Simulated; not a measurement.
# VClO (Pmmn): equation of state

One table from this session's results is given with a row withheld; the runs are named, their logs left out.

Computed with an electronic-structure code (DFT PBE+U (U_eff = 3.2 eV on V 3d), scalar-relativistic, plane waves, PAW, unless a step's input says otherwise).

The runs add the D3(BJ) dispersion term to the functional named.

## The system as given

The structure is orthorhombic, space group Pmmn (No. 59). Conventional cell: a = 3.348 Å, b = 3.781 Å, c = 7.944 Å, α = 90.00°, β = 90.00°, γ = 90.00°. V (site symmetry mm2) is surrounded by 4 O at 1.98 to 2.11 Å and 2 Cl at 2.39 Å. Cl (site symmetry mm2) has 2 V at 2.39 Å as nearest neighbours. O (site symmetry mm2) is surrounded by 4 V at 1.98 to 2.11 Å.

Structure file:

```xyz
6
Lattice="3.3482 0.0000 0.0000 0.0000 3.7811 0.0000 0.0000 0.0000 7.9435" Properties=species:S:1:pos:R:3 pbc="T T T"
V     0.0000    1.8906    0.9345
V     1.6741    0.0000    7.0090
Cl    1.6741    1.8906    2.6399
Cl    0.0000    0.0000    5.3036
O     1.6741    1.8906    7.5983
O     0.0000    0.0000    0.3452
```

An earlier run at PBE+U (U_eff = 3.2 eV on V 3d) left this cell at 16.761 Å³/atom and -0.02 GPa (6×6×4 mesh).

Volume factors to run: 0.980, 1.020, 0.960, 1.040.

The first run:

The input, input.yaml:

```yaml
crystal:
  lattice:
    - [3.3257618002, 0.0, 0.0]
    - [0.0, 3.7557300907, 0.0]
    - [0.0, 0.0, 7.8901916489]
  atoms:
    - { symbol: V, position: [0.0, 0.5, 0.1176451755], spin: 1.71 }
    - { symbol: V, position: [0.5, 0.0, 0.8823548245], spin: 1.71 }
    - { symbol: Cl, position: [0.5, 0.5, 0.3323303447] }
    - { symbol: Cl, position: [0.0, 0.0, 0.6676696553] }
    - { symbol: O, position: [0.5, 0.5, 0.9565479873] }
    - { symbol: O, position: [0.0, 0.0, 0.0434520127] }
basis:
  ecutwfc: 420
  ecutrho_ratio: 4
kpoints:
  mp_grid: { grid: [6, 6, 4] }
hamiltonian:
  xc: pbe
  hubbard:
    sites:
      - { species: V, l: d, u_eff: 3.25, starting_ns: start.occupation_matrices }
    ns_hold: { iters: 6 }
  dispersion: d3bj
scf:
  occupations: { method: gaussian, width: 0.05 }
  lower_state_search: "off"
output:
  forces: true
  stress: true
  eigenvalues: true
  populations: true
magnetization:
  spin_polarized: true
relax:
  f_tol: 0.01
  max_steps: 40
  cell: { stress_tol: 0.1, fix: [volume] }
```

The open shells start from the occupation matrices of the run at the neighbouring geometry (file start.occupation_matrices).

Run with:

```console
$ dft run input.yaml --threads 8 --pin off --max-ram 22528MiB --backend cpu --events-out ev --progress --plain --runs-dir out
```

Steps of the session up to this table: At 0.980 of the relaxed volume; Scaling the volume by 1.020; Scaling the volume by 0.960; At 1.040 of the relaxed volume.

One of the session's tables, all rows but one given; the rest of the session is left out.

It belongs to the step «Energy and pressure against volume». 

| volume (Å³/atom) | energy (meV/atom) | pressure (GPa) | gap (eV) |
| --- | --- | --- | --- |
| 16.090 | 2.82 | 1.49 | 1.63 |
| 16.426 | ? | ? | ? |
| 16.761 | 0.00 | -0.02 | 1.68 |
| 17.096 | 0.50 | -0.48 | 1.69 |
| 17.431 | 1.78 | -0.79 | 1.71 |

**Question.** Estimate the row for volume (Å³/atom) = 16.426.

Worked estimate for «energy (meV/atom)». A straight line through the neighbours (16.090, 2.82) and (16.761, 0.00) gives 2.82 + (0.00 − 2.82) × (16.426 − 16.090) / (16.761 − 16.090) = 1.41; a parabola fitted to 3 rows on both sides gives 0.77.

The run gave: energy (meV/atom): 0.66; pressure (GPa): 0.67; gap (eV): 1.65. In «energy (meV/atom)» the line misses by +0.75 and the parabola by +0.11.

To keep in mind: Warnings in the runs' records: stability check not made.

Time and hardware: 5 of the runs behind this (inputs of 6 atoms) needed 17 to 21 s of wall time each (median 20 s), on 8 threads of Arm Neoverse V1. The hosts were shared, so the times are rough. The program was a development build.
